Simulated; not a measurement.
# BaFeO3 (Pm-3m): a series of runs

One crystal, BaFeO3, is run at these levels: PBE, RPBE+D3(BJ); tasks: relaxation of cell and atoms.

Program: an electronic-structure code. These are calculated values, not measurements. Logs are shortened: lines on timing, memory, paths and dates and some standing lists are left out, and cuts for length are marked.

**1. Starting point**

The structure is cubic, space group Pm-3m (No. 221). Conventional cell: a = 4.020 Å, b = 4.020 Å, c = 4.020 Å, α = 90.00°, β = 90.00°, γ = 90.00°. Around Ba (site symmetry m-3m) lie 12 O at 2.84 Å. Fe (site symmetry m-3m) has 6 O at 2.01 Å as nearest neighbours. O (site symmetry 4/mmm) has 2 Fe at 2.01 Å as nearest neighbours.

**2. Relaxation of cell and atoms, PBE, collinear spin, ferromagnetic start**

input.yaml reads:

```yaml
crystal:
  lattice:
    - [4.02, 0.0, 0.0]
    - [0.0, 4.02, 0.0]
    - [0.0, 0.0, 4.02]
  atoms:
    - { symbol: Ba, position: [0.0, 0.0, 0.0] }
    - { symbol: Fe, position: [0.5, 0.5, 0.5], spin: 3.0 }
    - { symbol: O, position: [0.5, 0.0, 0.5] }
    - { symbol: O, position: [0.0, 0.5, 0.5] }
    - { symbol: O, position: [0.5, 0.5, 0.0] }
hamiltonian:
  xc: pbe
  pseudopotentials: { kind: paw }
magnetization:
  spin_polarized: true
kpoints:
  mp_grid: { grid: [7, 7, 7] }
scf:
  occupations: { method: fermi_dirac, width: 0.05 }
output:
  forces: true
  stress: true
relax:
  f_tol: 0.01
  max_steps: 40
  cell: { stress_tol: 0.05 }
```

Potentials or basis: built-in PAW.

Run with:

```console
dft run input.yaml --threads 2 --pin off --max-ram 5632MiB --backend cpu --events-out ev --progress --plain --runs-dir out
```

Log:

```text
Warning: RAYON_NUM_THREADS=2 ignored (pool sized by the plan → 2); use --threads N
Engine: dft, x86_64-unknown-linux-gnu
Pseudopotentials: kind: paw
Pseudopotential: Ba, paw, valence charge 10, recommended cutoff 420 eV (normal), Ba.paw
Pseudopotential: Fe, paw, valence charge 16, recommended cutoff 420 eV (normal), Fe.paw
Pseudopotential: O, paw, valence charge 6, recommended cutoff 420 eV (normal), O.paw
Functional definition: PBE
  parameter kappa = 0.804
  parameter beta = 0.06672455060314922
  exchange = pbe_x(kappa = kappa, mu = beta*pi^2/3)
  correlation = pbe_c(beta = beta)
Crystal: 5 atoms, lattice volume = 64.965 Å³
Basis set: ecut = 420 eV, 1309 PW (Γ), exchange–correlation on 54×54×54 points (8 copies of the dense FFT grid, shifted against one another)
Bands: 29, of which v1, the nominal top of the filled ones, is band 22 counted from 1 (21 counted from 0)
Symmetry: 48 space group operations
Space group: Pm-3m (ITA 221), of the structure as read, at distance tolerance 4.0e-5 Å
Magnetic group: BNS 221.92 (UNI 1594), of the structure as read, at distance tolerance 4.0e-5 Å
k-points: 20 of 343
Non-local potential: Ba, projectors of the file, l = 0: 3, l = 1: 2, l = 2: 2, l = 3: 2
Non-local potential: Fe, projectors of the file, l = 0: 3, l = 1: 2, l = 2: 3, l = 3: 1
Non-local potential: O, projectors of the file, l = 0: 2, l = 1: 2, l = 2: 1
PAW form: soft (Blöchl's): semilocal exchange-correlation on the pseudo side does not see the compensation charge
PAW one-centre angular grid: Ba, 194 points (default); XC on 64 Gauss nodes
PAW one-centre angular grid: Fe, 590 points (default); XC on 64 Gauss nodes
PAW one-centre angular grid: O, 110 points (default); XC on 64 Gauss nodes
Initial density: superposition of atomic densities (chi_scale 0.1, normalization cell, long waves kept (reshape's long-wave potential 0.00 eV rms))
Starting moments: Σ|m| = 3 μB on 1 of 5 sites
Initial wavefunctions: pseudopotential atomic-orbital guess
Functional: x = pbe(κ = 0.804, μ = 0.2195149727645171), c = pbe(β = 0.06672455060314922)
[... 106 lines left out ...]
spin=Collinear: Resta preconditioning applied to the charge; magnetization (m = ρ↑ − ρ↓) channel mixes plain (no charge-response kernel on spin).
SCF iter   2: F=—  HF=-12134.478510 eV  |F-HF|=—  |Δ(HF+E_count)|=   2.10e-7  Δρ=5.12e-6 (↑5.12e-6 ↓3.61e-6)  dr2=2.03e-8  dr2_m=1.43e-9  M=3.828 μB ∫|m|=3.877 μB  β_m=0.43  ethr=1.43e-10  ⟨swp⟩=3.2  Hψ=2279  notcnv=0
SCF iter   3: F=—  HF=-12134.478510 eV  |F-HF|=—  |Δ(HF+E_count)|=   4.80e-8  Δρ=2.90e-6 (↑2.90e-6 ↓2.44e-6)  dr2=4.75e-9  dr2_m=3.23e-10  M=3.828 μB ∫|m|=3.877 μB  β_m=0.72  ethr=4.62e-11  ⟨swp⟩=2.0  Hψ=1704  notcnv=0
SCF iter   4: F=—  HF=-12134.478510 eV  |F-HF|=—  |Δ(HF+E_count)|=   3.92e-8  Δρ=5.98e-7 (↑5.65e-7 ↓5.98e-7)  dr2=6.56e-10  dr2_m=3.24e-12  M=3.828 μB ∫|m|=3.877 μB  β_m=0.73  ethr=1.08e-11  ⟨swp⟩=2.0  Hψ=1952  notcnv=0
SCF iter   5: F=—  HF=-12134.478510 eV  |F-HF|=—  |Δ(HF+E_count)|=  1.15e-10  Δρ=3.40e-7 (↑3.40e-7 ↓3.20e-7)  dr2=6.42e-11  dr2_m=4.38e-11  M=3.828 μB ∫|m|=3.877 μB  β_m=0.86  ethr=1.49e-12  ⟨swp⟩=2.0  Hψ=2024  notcnv=0
SCF iter   6: F=—  HF=-12134.478510 eV  |F-HF|=—  |Δ(HF+E_count)|=  7.46e-11  Δρ=1.50e-7 (↑9.01e-8 ↓1.50e-7)  dr2=1.36e-11  dr2_m=6.22e-12  M=3.828 μB ∫|m|=3.877 μB  β_m=0.93  ethr=1.00e-12  ⟨swp⟩=1.0  Hψ=1162  notcnv=0
SCF iter   7: F=-12134.478510 eV  HF=-12134.478510 eV  |F-HF|=3.64e-12  |Δ(HF+E_count)|=  2.18e-11  Δρ=3.46e-8 (↑1.25e-8 ↓3.46e-8)  dr2=1.86e-12  dr2_m=1.39e-13  M=3.828 μB ∫|m|=3.877 μB  ethr=1.00e-12  ⟨swp⟩=4.0  Hψ=4167  notcnv=0
SCF 7 converged in 7 iterations: F = -12134.478510 eV  dr2 = 1.86e-12
relax step   7: F+E_penalty+E_count = -12134.47851030 eV  Δ(F+E_penalty+E_count) = +4.910e-4 eV  max|allowed force component| = 3.850e-29 eV/Å  Δτ_max = 0.0000 Å  P = -0.011 GPa  Ω = 62.024 Å³  stress off target by 1.08e-2 GPa  SCF on the basis re-selected at this cell (its energy is not comparable with the rows above)  (7 SCF iters)
basis re-selected at this cell: Δ(F+E_penalty+E_count) = +4.910e-4 eV, ΔP = -0.006 GPa vs the last step (what re-selecting the basis moved, of the pressure what is left beyond the Pulay correction that the steps carried, after the strain that the cell walked since its last selection, with what the two solves' SCF thresholds leave and, on support functions, any second-order correction that the steps lacked; it is no measure of the basis error at this ecutwfc). This SCF's stress stands 1.08e-2 GPa from its target on what of the cell is left free (relax.cell.stress_tol is 5.00e-2 GPa) and its largest allowed force component is 3.85e-29 eV/Å (relax.f_tol is 1.00e-2 eV/Å): within both
SCF converged after 7 iterations
Magnetization: 3.8276 μB (23.9138 up, 20.0862 down)
Absolute magnetization: 3.8801 μB (∫|ρ↑−ρ↓|, with the PAW one-centre terms)
Spin contamination: 0.0634 ħ² per cell (⟨S²⟩ above its minimum at these occupations)
Per-site moments (μB) at R_I (Å): [(0.015117965710504904, 1.1545929043768879), (2.940338808280861, 0.8164204721947685), (0.18372570244649475, 0.8164204721947685), (0.1837257024464957, 0.8164204721947685), (0.18372570244649492, 0.8164204721947685)]
Free energy (F): -12134.478510 eV
Harris-Foulkes:  -12134.478510 eV  (|F-HF|=3.64e-12)
Internal energy: -12134.472758 eV  (E = F + TS)
E sigma→0 (E₀):  -12134.475634 eV
Entropy (-TS):   -0.005753 eV (-1.151 meV/atom)
Fermi energy:    10.919808 eV
--- Per-component energies (eV) ---
  E_band       = -299.122531
  E_kinetic    = 1034.652774
  E_local      = -4145.062056  (includes V_loc(G=0)·N_el)
  E_nonlocal   = 420.010644
  E_hartree    = 1697.359384
  E_xc         = -507.346647
  E_vxc        = -569.949133  (∫ρ·V_xc dr)
  E_paw        = -7061.987048  (= ΣΔE_a)
  E_vpaw       = -433.501542  (= ΣTr[D̂ρ^β])
  E_aug_tail   = 0.007948  (compensation charges beyond the density's cutoff)
  E_ewald      = -3572.107756
  E_smearing   = -0.005753  (= −TS)
  E_closure    = 0.000000  (closes the sum)
  Σ components = -12134.478510   (vs F -12134.478510, Δ=0.00e0)
--- Forces (eV/Å), atoms counted from 1 ---
  atom   1  Ba    -0.00000000     0.00000000    -0.00000000
  atom   2  Fe    -0.00000000     0.00000000     0.00000000
  atom   3  O      0.00000000    -0.00000000     0.00000000
  atom   4  O     -0.00000000     0.00000000    -0.00000000
  atom   5  O     -0.00000000    -0.00000000    -0.00000000
  max |Σ_I F_I| component: 9.68e-29 eV/Å
--- Stress (GPa, compression-positive) ---
       -0.010790       0.000000       0.000000
        0.000000      -0.010790      -0.000000
        0.000000      -0.000000      -0.010790
  P = ⅓ Tr σ = -0.0108 GPa (-0.108 kbar)
--- Relaxed structure (5 steps of the walk, 5 accepted, 2 SCFs on fresh bases) ---
  F+E_penalty+E_count = -12134.47851030 eV   max|allowed force component| = 3.850e-29 eV/Å   (the final SCF, on the basis selected at the relaxed cell)
  cell:  # Å, volume = 62.0240 Å³
    - [3.958402289429181, 3.4506244836937973e-34, 1.364200377274292e-34]
    - [3.4506244836937973e-34, 3.958402289429181, 6.419766481290785e-35]
    - [1.364200377274292e-34, 6.419766481290785e-35, 3.958402289429181]
  atoms:
    - { symbol: Ba, position: [-3.9923920891299374e-36, 2.5201975069192896e-36, 4.740965607474445e-37] }
    - { symbol: Fe, position: [0.49999999999999994, 0.49999999999999994, 0.49999999999999994] }
    - { symbol: O, position: [0.49999999999999994, -8.483833191034793e-37, 0.49999999999999994] }
    - { symbol: O, position: [1.2476225283135351e-36, 0.49999999999999994, 0.49999999999999994] }
    - { symbol: O, position: [0.49999999999999994, 0.49999999999999994, -1.4971470342135997e-37] }
```

Wall time 11 s (2 threads of Intel Xeon 6975P-C (Granite Rapids), shared host); peak memory 0.46 GiB.

Results:

```
Free energy                            : -12134.4785 eV
Relaxed volume                         : 12.40 Å³/atom
Relaxed cell                           : a = 3.958 Å, b = 3.958 Å, c = 3.958 Å, α = 90.00°, β = 90.00°, γ = 90.00°
Space group after relaxing (to 0.05 Å) : Pm-3m (No. 221)
Energy gained by relaxing              : 11.4 meV/atom
Ionic steps                            : 7
Pressure after relaxing                : 0.0 GPa
Net moment                             : 3.83 μB per cell
Absolute moment                        : 3.88 μB per cell
Site moments                           : Ba +0.02; Fe +2.94; O +0.18 μB
```

The path:
```csv
step,energy change (eV),largest force (eV/Å),volume (Å³)
1,0.0000,0.0000,64.96
2,-0.0623,0.0000,62.52
3,-0.0651,0.0000,62.09
4,-0.0650,0.0000,62.12
5,-0.0570,0.0000,62.12
6,-0.0574,0.0000,62.02
7,-0.0569,0.0000,62.02
```

Final structure:
```
CELL_PARAMETERS angstrom
3.95840 0.00000 0.00000
0.00000 3.95840 0.00000
0.00000 0.00000 3.95840
ATOMIC_POSITIONS crystal
Ba 0.00000 0.00000 0.00000
Fe 0.50000 0.50000 0.50000
O 0.50000 0.00000 0.50000
O 0.00000 0.50000 0.50000
O 0.50000 0.50000 0.00000
```

Caveat: the plane-wave basis is chosen anew once the cell has moved, so the energies of steps on either side of that aren't comparable; the pressure holds a Pulay correction of +0.6 GPa for the finite cutoff; a cell with one magnetic atom can't hold antiferromagnetic order, which such compounds often take. The run has no spin-orbit coupling, so splittings on Ba are missing.

**3. Relaxation of cell and atoms, RPBE+D3(BJ), collinear spin, ferromagnetic start**

Edit input.yaml of step 2 so:

```diff
@@ -12,4 +12,5 @@
 hamiltonian:
-  xc: pbe
+  xc: rpbe
   pseudopotentials: { kind: paw }
+  dispersion: d3bj
 magnetization:
```

Potentials or basis: built-in PAW.

Run with:

```console
dft run input.yaml --threads 2 --pin off --max-ram 5632MiB --backend cpu --events-out ev --progress --plain --runs-dir out
```

Wall time 30 s (2 threads of Intel Xeon Platinum 8375C at 2.90GHz (Ice Lake), shared host); peak memory 0.45 GiB.

The run converged. Its results:

| Property | Result |
| --- | --- |
| Free energy | -12160.3864 eV |
| Relaxed volume | 11.02 Å³/atom |
| Relaxed cell | a = 3.805 Å, b = 3.805 Å, c = 3.805 Å, α = 90.00°, β = 90.00°, γ = 90.00° |
| Space group after relaxing (to 0.05 Å) | Pm-3m (No. 221) |
| Energy gained by relaxing | 138.8 meV/atom |
| Ionic steps | 7 |
| Pressure after relaxing | 0.0 GPa |
| Net moment | 3.26 μB per cell |
| Absolute moment | 3.36 μB per cell |
| Site moments | Ba +0.02; Fe +2.48; O +0.16 μB |

Step by step:
| step | energy change (eV) | largest force (eV/Å) | volume (Å³) |
| --- | --- | --- | --- |
| 1 | 0.0000 | 0.0000 | 64.96 |
| 2 | -0.6844 | 0.0000 | 56.75 |
| 3 | -0.7090 | 0.0000 | 55.24 |
| 4 | -0.7089 | 0.0000 | 55.26 |
| 5 | -0.6935 | 0.0000 | 55.26 |
| 6 | -0.6944 | 0.0000 | 55.10 |
| 7 | -0.6939 | 0.0000 | 55.10 |

Final structure:
```cif
data_structure
_symmetry_space_group_name_H-M 'P 1'
_symmetry_Int_Tables_number 1
_cell_length_a 3.8053
_cell_length_b 3.8053
_cell_length_c 3.8053
_cell_angle_alpha 90.000
_cell_angle_beta 90.000
_cell_angle_gamma 90.000
_cell_volume 55.10
loop_
_atom_site_label
_atom_site_type_symbol
_atom_site_fract_x
_atom_site_fract_y
_atom_site_fract_z
_atom_site_occupancy
Ba1 Ba 0.00000 0.00000 0.00000 1
Fe1 Fe 0.50000 0.50000 0.50000 1
O1 O 0.50000 0.00000 0.50000 1
O2 O 0.00000 0.50000 0.50000 1
O3 O 0.50000 0.50000 0.00000 1
```

Caveat: the volume moved by over 15 %; the plane-wave basis is chosen anew once the cell has moved, so the energies of steps on either side of that aren't comparable; the pressure holds a Pulay correction of +0.6 GPa for the finite cutoff; the volume moved by -15 % from the deposited cell, more than functionals usually miss; a cell with one magnetic atom can't hold antiferromagnetic order, which such compounds often take; the PAW data sets come from PBE, with cores solved anew for the run's functional, which leaves a small shift of forces and pressure. The run has no spin-orbit coupling, so splittings on Ba are missing.
